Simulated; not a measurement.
CsPbCl3:

```
Pb Cs Cl
1.0
     5.60500    0.00000    0.00000
     0.00000    5.60500    0.00000
     0.00000    0.00000    5.60500
Pb Cs Cl
1 1 3
Direct
  0.50000 0.50000 0.50000
  0.00000 0.00000 0.00000
  0.50000 0.00000 0.50000
  0.00000 0.50000 0.50000
  0.50000 0.50000 0.00000
```

Base run:

- Program: an electronic-structure code
- Functional: PBE
- Potentials or basis: all-electron LAPW, scalar-relativistic
- Cutoff: 193 eV (chosen from the basis error)
- Basis error allowed: 0.002 eV/atom
- k mesh: 5 × 5 × 5
- Occupations: fermi-dirac, width 0.05 eV
- Spin: no spin polarisation

Its results: pressure 1.7 GPa.

Task: After a change of settings the same cell gave: pressure -1.2 GPa. Which change was it?
A. functional from PBE to r2SCAN
B. functional from PBE to LDA
C. functional from PBE to PBEsol

Result: B.

LDA binds more tightly than PBE, so the same cell stands under less pressure.

Run times: 4 timed runs behind this (inputs of 5 atoms) took 8 to 11 s of wall time each, on 4 threads of AMD EPYC 7R13 (Zen 3). The hosts were shared, so the times are rough. The program was a development build.
